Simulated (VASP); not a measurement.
The system is ScF3.

```
Sc F
1.0
     4.01245    0.00000    0.00000
     0.00000    4.01245    0.00000
     0.00000    0.00000    4.01245
Sc F
1 3
Direct
  0.00000 0.00000 0.00000
  0.00000 0.00000 0.50000
  0.00000 0.50000 0.00000
  0.50000 0.00000 0.00000
```

Base run:

* Program: VASP 6.6.1
* Functional: BLYP
* Potentials or basis: VASP PAW PBE potentials, release 64 (Sc_sv, F)
* Cutoff: 520 eV
* k mesh: 7 × 7 × 7
* Occupations: fermi-dirac, width 0.05 eV
* Spin: no spin polarisation

Its results: band gap on the k mesh 6.35 eV, indirect (least direct gap 6.83 eV); pressure 5.9 GPa.

Task: The run is repeated on the same cell with these changes: functional from BLYP to SCAN. What comes out?

Result: Band gap on the k mesh 7.13 eV, indirect (least direct gap 7.62 eV); pressure 1.2 GPa.

SCAN gives the wider gap, since meta-GGAs in the generalised Kohn-Sham scheme recover part of the derivative discontinuity.

Caveats: the PAW data sets were made with another functional, which shifts forces and pressure a little.

Wall times with 4 atoms in the input: BLYP band structure, 39 s; SCAN band structure, 3.1 min. They ran on one MPI rank of Intel Xeon 6975P-C (Granite Rapids). Launch command: `mpirun -np 1 vasp_std > vasp.out`. The times give a sense of scale, and aren't a controlled comparison. The hosts were shared, so the times are rough.
